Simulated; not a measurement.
YbNi5, one cell by several methods

```
Yb Ni
1.0
     4.84100    0.00000    0.00000
    -2.42050    4.19243    0.00000
     0.00000    0.00000    3.96500
Yb Ni
1 5
Cartesian
  0.0000 0.0000 0.0000
  2.4205 0.0000 1.9825
  1.2103 2.0962 1.9825
  -1.2103 2.0962 1.9825
  0.0000 2.7950 0.0000
  2.4205 1.3975 0.0000
```

Atom numbers follow the list: Yb1, Ni2, Ni3, Ni4, Ni5, Ni6.

The cell is COD entry 1523790, as deposited and not checked against the literature; nothing was relaxed.

Where the f shell is localised, expect the real compound to differ from this run without U.

Other magnetic orders may lie lower; this is the state that the run reached.

No spin–orbit coupling, which matters for the heavy atoms here.

Levels of theory: DFT, PBE, PAW with the program's default frozen-core files, scalar-relativistic; DFT, PBE, all-electron PAW with datasets made for the crystal, scalar-relativistic; DFT, PBE, all-electron LAPW, scalar-relativistic.

For PAW: a Γ-centred 7×7×8 k mesh, Fermi–Dirac smearing of 0.03 eV, cutoff 420 eV, spin-polarised from start moments Ni2 1.5, Ni3 1.5, Ni4 1.5, Ni5 1.5, Ni6 1.5 μB. The crystal-made all-electron datasets (AE datasets) take a cutoff of 340 eV at this cell. LAPW targets a basis error of 1 meV/atom. The runs share mesh, smearing and spin set-up. Plane-wave (PAW) pressures include the program's estimate of the Pulay term.

Stress and pressure are positive in compression.

Levels count from the Fermi level.

```json
{"quantity": "pressure (GPa)", "PAW": "2.03", "AE datasets": "2.00", "LAPW": "2.00"}
{"quantity": "stress xx (GPa)", "PAW": "2.96", "AE datasets": "2.93", "LAPW": "2.93"}
{"quantity": "stress zz (GPa)", "PAW": "0.18", "AE datasets": "0.16", "LAPW": "0.16"}
{"quantity": "moment of the cell (μB)", "PAW": "2.252", "AE datasets": "2.253", "LAPW": "2.253"}
{"quantity": "highest filled spin-up level at L (eV)", "PAW": "-0.068", "AE datasets": "-0.070", "LAPW": "-0.070"}
{"quantity": "lowest empty spin-up level at L (eV)", "PAW": "0.263", "AE datasets": "0.264", "LAPW": "0.264"}
{"quantity": "highest filled spin-up level at K (eV)", "PAW": "-0.176", "AE datasets": "-0.177", "LAPW": "-0.177"}
{"quantity": "lowest empty spin-up level at K (eV)", "PAW": "2.643", "AE datasets": "2.639", "LAPW": "2.639"}
{"quantity": "highest filled spin-up level at Γ (eV)", "PAW": "?", "AE datasets": "-0.094", "LAPW": "-0.094"}
{"quantity": "lowest empty spin-up level at Γ (eV)", "PAW": "1.483", "AE datasets": "1.485", "LAPW": "1.485"}
```

**Question.** Fill in "PAW" for the row "highest filled spin-up level at Γ (eV)".

**Answer.** -0.086.

Timing: 3 timed runs behind this (inputs of 6 atoms) took 80 s to 8.6 min of wall time each, on 2 threads (processor not recorded). The program was a development build.
